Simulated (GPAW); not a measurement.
A run of GPAW 26.7.0 is set up as follows.

Contents of run.py:

```python
from ase import Atoms
from ase.dft.bandgap import bandgap
from ase.io import write
from ase.units import GPa
from gpaw import GPAW, PW, setup_paths

setup_paths.insert(0, '.')

atoms = Atoms(['Nb', 'Nb', 'As', 'As', 'As', 'As'],
              cell=[[4.684, -1.698, 0.0],
                    [4.684, 1.698, 0.0],
                    [-3.8309299028, 0.0, 6.79325968]],
              scaled_positions=[[0.8426, 0.8426, 0.8035],
                                [0.1574, 0.1574, 0.1965],
                                [0.14, 0.14, 0.528],
                                [0.86, 0.86, 0.472],
                                [0.5941, 0.5941, 0.8916],
                                [0.4059, 0.4059, 0.1084]],
              pbc=True)

calc = GPAW(mode=PW(600),
            xc='PBEsol',
            kpts={'size': (9, 9, 4), 'gamma': True},
            occupations={'name': 'fermi-dirac', 'width': 0.05},
            nbands=42,
            convergence={'density': 1e-05, 'energy': 1e-05},
            maxiter=150,
            txt='gpaw.txt')
atoms.calc = calc
energy = atoms.get_potential_energy()
forces = atoms.get_forces()
stress = atoms.get_stress()
calc.write('gs.gpw')
write('result.traj', atoms)
print(f'Energy: {energy:.6f} eV')
print('Forces (eV/A):')
print(forces.round(4))
print('Stress (GPa):', (stress / GPa).round(3))
print('Fermi level:', round(calc.get_fermi_level(), 4), 'eV')
print(f'Gap: {bandgap(calc)[0]:.4f} eV, direct: {bandgap(calc, direct=True)[0]:.4f} eV')
```

Potentials or basis: PAW data sets generated in the run's folder for this functional, pw.

Command:

```sh
$ gpaw-setup -f PBEsol As Nb
$ OMP_NUM_THREADS=1 python run.py
```

Q: Estimate the largest force.

A: 0.234 eV/Å.

Q: Estimate the pressure.

A: -2.5 GPa.

Forces in eV/Å, atoms in the order of the input:
```
Nb   0.019  0.000  0.115
Nb  -0.019  0.000 -0.115
As   0.226  0.000  0.058
As  -0.226  0.000 -0.058
As  -0.028  0.000  0.080
As   0.028  0.000 -0.080
```

Caveat: the program warned that so skewed a cell can give wrong results.

Run time: the PBEsol single point behind this (6 atoms in its input) needed 6.6 min of wall time on one thread of Arm Neoverse V2. The host was shared, so the time is rough.
